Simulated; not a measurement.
**Trial inputs on K$_{2}$Te**

All trials start from this input:

```yaml
crystal:
  lattice:
    - [0.0, 4.0911879659, 4.0911879659]
    - [4.0911879659, 0.0, 4.0911879659]
    - [4.0911879659, 4.0911879659, 0.0]
  atoms:
    - { symbol: K, position: [0.75, 0.75, 0.75] }
    - { symbol: K, position: [0.25, 0.25, 0.25] }
    - { symbol: Te, position: [0.0, 0.0, 0.0] }
basis:
  ecutwfc: 420
kpoints:
  mp_grid: { grid: [4, 4, 4] }
hamiltonian:
  xc: pbe
scf:
  occupations: { method: gaussian, width: 0.1 }
output:
  forces: true
  stress: true
  eigenvalues: true
```

Command:

```bash
dft run input.yaml --threads 1 --pin off --max-ram 1331MiB --backend cpu --events-out ev --progress --plain --runs-dir out
```

The run converges in 6 SCF iterations on 8 irreducible k-points: pressure 0.25 GPa, gap on the sampled k-points 2.18 eV.

The inputs are trials, many of them unsound on purpose. Their numbers show the effect of the settings and aren't properties of the material. Each trial's input is given as a difference from the reference's; energies are extrapolated to zero smearing where there is one, and pressure is positive in compression. Charged cells sit in a uniform background, and their pressures hang on that convention.

Trial 1 (atoms moved):

```diff
 crystal:
   atoms:
-    - { symbol: K, position: [0.75, 0.75, 0.75] }
-    - { symbol: K, position: [0.25, 0.25, 0.25] }
-    - { symbol: Te, position: [0.0, 0.0, 0.0] }
+    - { symbol: K, position: [0.7585494201, 0.7510695984, 0.7441320618] }
+    - { symbol: K, position: [0.2413857179, 0.2574345575, 0.2594516671] }
+    - { symbol: Te, position: [-0.0007618272, -0.0047230737, -0.000527433] }
+total_charge: 0.5
 basis:
-  ecutwfc: 420
+  ecutwfc: "9 Ha"
 kpoints:
-  mp_grid: { grid: [4, 4, 4] }
+  mp_grid: { grid: [1, 1, 1] }
 scf:
+  n_extra_bands: 1
+  self_checks: high
 output:
+  populations: true
```

The run converges in 13 SCF iterations on 1 irreducible k-point: pressure 1.22 GPa (with the neutralising background of the charged cell) (unreliable at so low a cutoff), largest force 0.097 eV/Å (unreliable too), no gap. It warns that the cutoff lies under the recommended one, 420 eV for these potentials.

Trial 2:

```diff
 basis:
-  ecutwfc: 420
+  ecutwfc: 290
```

The run converges in 6 SCF iterations on 8 irreducible k-points: energy 50.0 meV per atom above the reference, pressure 0.24 GPa, gap on the sampled k-points 2.18 eV. It warns that the cutoff lies under the recommended one, 420 eV for these potentials.

Trial 3:

```diff
 kpoints:
-  mp_grid: { grid: [4, 4, 4] }
+  mp_grid: { grid: [2, 2, 2] }
 hamiltonian:
-  xc: pbe
+  xc: rpbe
 scf:
-  occupations: { method: gaussian, width: 0.1 }
+  occupations: { method: fixed }
+  mixing: { algorithm: anderson }
+  initial_density: { chi_scale: 0, normalization: atom }
+  max_iter: 69
```

The run converges in 8 SCF iterations on 3 irreducible k-points: pressure 1.23 GPa, gap on the sampled k-points 2.40 eV.

Trial 4 (volume scaled):

```diff
 crystal:
   lattice:
-    - [0.0, 4.0911879659, 4.0911879659]
-    - [4.0911879659, 0.0, 4.0911879659]
-    - [4.0911879659, 4.0911879659, 0.0]
+    - [0.0, 3.6803847824, 3.6803847824]
+    - [3.6803847824, 0.0, 3.6803847824]
+    - [3.6803847824, 3.6803847824, 0.0]
 kpoints:
-  mp_grid: { grid: [4, 4, 4] }
+  mp_grid: { kspacing: 0.66 }
 hamiltonian:
-  xc: pbe
+  xc: lda
```

The run converges in 6 SCF iterations on 4 irreducible k-points: pressure 6.10 GPa, gap on the sampled k-points 2.65 eV.

Trial 5:

```diff
 basis:
-  ecutwfc: 420
+  ecutwfc: 250
 scf:
+  max_iter: 300
```

The run converges in 6 SCF iterations on 8 irreducible k-points: energy 367 meV per atom above the reference, pressure 0.32 GPa (unreliable at so low a cutoff), gap on the sampled k-points 2.17 eV. It warns that the cutoff lies under the recommended one, 420 eV for these potentials.

Trial 6:

```diff
 hamiltonian:
-  xc: pbe
+  xc: pbesol
 scf:
-  occupations: { method: gaussian, width: 0.1 }
+  occupations: { method: methfessel_paxton, width: "0.01 Ry" }
+  max_iter: 40
```

The run converges in 6 SCF iterations on 8 irreducible k-points: pressure -0.44 GPa, gap on the sampled k-points 2.09 eV.

Wall-clock times with 3 atoms in the input: LDA single point, 4.6 s; RPBE single point, 4.8 s; PBE single point (4 runs), 4 to 7.7 s each; PBEsol single point, 5.8 s. They ran on one thread (processor not recorded). The times give a sense of scale, and aren't a controlled comparison. The program was a development build.
